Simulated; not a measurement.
# CrAgO2

**The experiment.** The Crystallography Open Database holds a cell as deposited of trigonal CrAgO2 (space group R-3m), temperature not stated (1975): a, c = 2.985, 18.510 Å, 11.90 Å³/atom.

Method: PBE+U (U_eff = 3.7 eV on Cr 3d), scalar-relativistic; collinear spin; PAW, 420 eV, Γ-centred 10×10×10 mesh, 0.05 eV Gaussian smearing. The datasets are the program's generated set soft_2.

```cif
data_structure
_symmetry_space_group_name_H-M 'R-3m:H'
_symmetry_Int_Tables_number 166
_cell_length_a 3.0514
_cell_length_b 3.0514
_cell_length_c 18.5994
_cell_angle_alpha 90.000
_cell_angle_beta 90.000
_cell_angle_gamma 120.000
_cell_volume 149.97
loop_
_atom_site_label
_atom_site_type_symbol
_atom_site_symmetry_multiplicity
_atom_site_Wyckoff_symbol
_atom_site_fract_x
_atom_site_fract_y
_atom_site_fract_z
_atom_site_occupancy
Cr1 Cr 3 b 0.66667 0.33333 0.83333 1
Ag1 Ag 3 a 0.00000 0.00000 0.00000 1
O1 O 6 c 0.33333 0.66667 0.78002 1
```

The chain of runs began from a cell as deposited in COD, expanded in volume.

Magnetic state: ferromagnetic, site spin moments Cr 2.53; O -0.05 μB.

The cell above was scaled in volume, and shape and atoms were relaxed at each volume within its symmetry. Energies are counted from the cell above.

The cell is relaxed to zero pressure at this level.

```json
{"V (Å³/atom)": "11.810", "ΔE (meV/atom)": "17.90", "P from the stress (GPa)": "8.78"}
{"V (Å³/atom)": "11.998", "ΔE (meV/atom)": "9.20", "P from the stress (GPa)": "6.12"}
{"V (Å³/atom)": "12.248", "ΔE (meV/atom)": "2.19", "P from the stress (GPa)": "2.90"}
{"V (Å³/atom)": "12.498", "ΔE (meV/atom)": "0.00", "P from the stress (GPa)": "0.04"}
{"V (Å³/atom)": "12.748", "ΔE (meV/atom)": "2.04", "P from the stress (GPa)": "-2.60"}
{"V (Å³/atom)": "12.998", "ΔE (meV/atom)": "7.93", "P from the stress (GPa)": "-4.91"}
{"V (Å³/atom)": "13.373", "ΔE (meV/atom)": "23.06", "P from the stress (GPa)": "-7.96"}
{"V (Å³/atom)": "13.748", "ΔE (meV/atom)": "44.80", "P from the stress (GPa)": "-10.54"}
```

Do the energies and the pressures agree? Compare −ΔE/ΔV between neighbouring points (1 meV/Å³ = 0.1602 GPa) with the mean of their pressures.

```csv
interval (Å³/atom),−ΔE/ΔV (GPa),mean P (GPa)
11.81 to 12.00,7.4,7.5
12.00 to 12.25,4.5,4.5
12.25 to 12.50,1.4,1.5
12.50 to 12.75,-1.3,-1.3
12.75 to 13.00,-3.8,-3.8
13.00 to 13.37,-6.5,-6.4
13.37 to 13.75,-9.3,-9.3
```
They differ by 0.06 GPa at most.

What do the two routes give for V0, B0 and B0′?

A third-order Birch–Murnaghan fit of the energies: V0 = 12.50 Å³/atom, B0 = 137 GPa, B0′ = 4.5. A polynomial of P in ln V, with B = −dP/d ln V at P = 0: V0 = 12.50 Å³/atom, B0 = 137 GPa, B0′ = 4.4.

The largest spin moment goes from 2.48 to 2.62 μB along the curve.

B0·V0 = 136.7 GPa × 12.50 Å³ = 10.67 eV/atom sets the scale: near the minimum ΔE ≈ ½ B0 V0 x², with x = V/V0 − 1, and a pressure of 1.4 GPa squeezes the volume by about 1 %. At the ends of the curve: x = −5.5 % predicts 16.2 meV/atom and the run gives 17.9; x = +10.0 % predicts 53.3 meV/atom and the run gives 44.8. The curve is steeper than the parabola on the compressed side and flatter on the expanded side: the bulk modulus rises with pressure.

The site moment grows with the volume while the cell's moment hardly changes: with less mixing between neighbours the spin density draws onto the magnetic atoms.

**Against experiment.** PBE+U gives 3.051, 18.599 Å and 12.50 Å³/atom, +5.0 % in volume (+1.6 % in length) from the database's cell. The axes miss by +2.2 %, +0.5 %. PBE tends to overestimate volumes, and a Hubbard U, which takes the open shell out of the bonding, usually adds to that.

With a Hubbard U or exact exchange the result depends on the state in which the open shell ends, and a lower one can't be excluded. Site moments are of spin, integrated over atomic spheres.

The excess volume lies mostly in the layer plane: a is too long by 2.2 %, c by only 0.5 %. In this delafossite, a follows the edge-sharing CrO6 sheets, while c also depends on the short, linear O-Ag-O links. The misfit therefore probably sits mainly in the Cr-O framework, where the Hubbard term and the parallel spin alignment are both possible contributors.

The moment of 2.53 μB on Cr fits Cr(III) with a half-filled t2g shell, part of its spin density lying outside the atomic sphere. The small opposite moment on O is what covalency with a d3 ion should give: oxygen donates preferentially majority-spin electrons into the empty eg orbitals, leaving a minority-spin excess behind.

The ferromagnetic order, however, isn't that of the real compound, whose triangular Cr layers are frustrated antiferromagnets, with direct t2g-t2g exchange across the shared edges favouring antiparallel neighbours. The bulk modulus of 137 GPa thus belongs to the ferromagnetic state, and it doesn't show how the stiffness divides between the layer plane and the stacking axis.

Run times: 8 of the runs behind this (inputs of 4 atoms) took 27 to 35 s of wall time each (median 32 s), on 4 threads of Arm Neoverse V1. Launch command: `dft run input.yaml --threads 4 --pin off --max-ram 7168MiB --backend cpu --events-out ev --progress --plain --runs-dir out`. The hosts were shared with other jobs. The program was a development build.
